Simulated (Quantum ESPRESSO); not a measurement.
# MoPt2: equation of state with PBEsol

The system is MoPt2.

```
CELL_PARAMETERS angstrom
-1.37400 1.95750 4.11900
1.37400 -1.95750 4.11900
1.37400 1.95750 -4.11900
ATOMIC_POSITIONS crystal
Pt 0.35300 0.35300 0.00000
Pt 0.64700 0.64700 0.00000
Mo 0.00000 0.00000 0.00000
```

* Program: Quantum ESPRESSO 7.5
* Task: equation of state
* Functional: PBEsol
* Potentials or basis: GBRV 1.5 PBEsol
* Cutoff: 612 eV
* Density cutoff: 4898 eV
* k mesh: 12 × 12 × 12
* Occupations: fermi-dirac, width 0.05 eV
* Spin: no spin polarisation

```yaml
Equilibrium_volume: 15.29 Å³/atom
Bulk_modulus_at_fixed_shape_and_positions: 290 GPa
Pressure_derivative_of_the_bulk_modulus: 4.9
```

Energy against volume, from the lowest point:
```csv
volume (Å³/atom),energy (meV/atom)
13.885,140.36
14.180,83.74
14.476,43.04
14.771,16.51
15.067,2.62
15.362,0.00
15.658,7.42
```

All runs of the series together: 24 min on 2 threads of AMD EPYC 7R43 64-Core Processor (Zen 3) (shared host).

Caveat: the cell was scaled at fixed shape and fractional positions, which overstates the stiffness of a crystal with free parameters, most of all of layers and chains. Spin-orbit coupling is left out, which matters for the levels of Pt.
